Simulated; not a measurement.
# TiAl: the effect of functional

TiAl:

```
Ti Al
1.0
     2.86726    0.00000    0.00000
    -1.43363    2.48312    0.00000
     0.00000    0.00000    4.67808
Ti Al
1 1
Direct
  0.00000 0.00000 0.00000
  0.33333 0.66667 0.50000
```

The cell comes from a database or a generator and needn't be the stable form of this composition.

Alike in all runs:

```yaml
Program: an electronic-structure code
Task: band structure
Potentials_or_basis: all-electron LAPW, scalar-relativistic
Cutoff: 225 eV (chosen from the basis error)
Basis_error_allowed: 0.001 eV/atom
k_mesh: 11 × 11 × 6
Occupations: fermi-dirac, width 0.05 eV
Spin: no spin polarisation
```

```csv
functional,pressure (GPa)
PBEsol,-2.9
LDA,-6.1
r2SCAN,?
```

**Question.** What does the run with functional r2SCAN give?

**Answer.** Pressure -1.0 GPa.

Time and hardware: 3 timed runs behind this (inputs of 2 atoms) took 18 to 24 s of wall time each, on one thread of Arm Neoverse V1. The hosts were shared, and the program was a development build.
